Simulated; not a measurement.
## BiTe3: equation of state with r2SCAN

Crystal: BiTe3.

```
Bi Te
1.0
     2.15840    1.24615    8.29153
    -2.15840    1.24615    8.29153
     0.00000   -2.49230    8.29153
Bi Te
1 3
Direct
  0.60743 0.60743 0.60743
  0.19482 0.19482 0.19482
  0.02272 0.02272 0.02272
  0.77652 0.77652 0.77652
```

The cell comes from a database or a generator and needn't be the stable form of this composition.

| Quantity | Value |
| --- | --- |
| Program | unnamed code |
| Task | equation of state |
| Functional | r2SCAN |
| Potentials or basis | built-in PAW |
| Cutoff | 500 eV |
| Density cutoff | 2000 eV |
| k mesh | 7 × 7 × 7 |
| Occupations | fermi-dirac, width 0.05 eV |
| Spin | no spin polarisation |

- Equilibrium volume: 32.98 Å³/atom
- Bulk modulus at fixed shape and positions: 51 GPa
- Pressure derivative of the bulk modulus: 4.7

Energy against volume, from the lowest point:
| volume (Å³/atom) | energy (meV/atom) |
| --- | --- |
| 31.445 | 12.25 |
| 32.114 | 3.63 |
| 32.783 | 0.00 |
| 33.453 | 0.83 |
| 34.122 | 5.61 |
| 34.791 | 13.93 |
| 35.460 | 25.39 |

All runs of the series together: 4.6 min on 2 threads of Intel(R) Xeon(R) Processor @ 2.50GHz (Skylake/Cascade Lake), with other jobs on the host.

Caveat: the cell was scaled at fixed shape and fractional positions, which overstates the stiffness of a crystal with free parameters, most of all of layers and chains; the PAW data sets were made with another functional, which shifts forces and pressure a little.
